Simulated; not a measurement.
AlAs:

```
As Al
1.0
     0.00000    2.83040    2.83040
     2.83040    0.00000    2.83040
     2.83040    2.83040    0.00000
As Al
1 1
Direct
  0.75000 0.75000 0.75000
  0.00000 0.00000 0.00000
```

Base run:

* Program: an electronic-structure code
* Functional: HSE06
* Potentials or basis: all-electron PAW datasets made for the crystal
* Cutoff: 340 eV (chosen from the basis error)
* k mesh: 6 × 6 × 6
* Occupations: fermi-dirac, width 0.05 eV
* Spin: no spin polarisation

Its results: band gap on the k mesh 2.08 eV, indirect (least direct gap 2.95 eV); pressure 0.9 GPa.

Problem. The run is repeated on the same cell with these changes: functional from HSE06 to PBE0. What comes out?

Solution. Band gap on the k mesh 2.73 eV, indirect (least direct gap 3.59 eV); pressure 0.8 GPa.

A k mesh can miss the band edges.

Of two timed runs behind this (inputs of 2 atoms), the shorter took 20 min of wall time and the longer 26 min, on one thread of Intel Xeon at 2.5 GHz (Skylake/Cascade Lake). The hosts were shared with other jobs. The program was a development build.
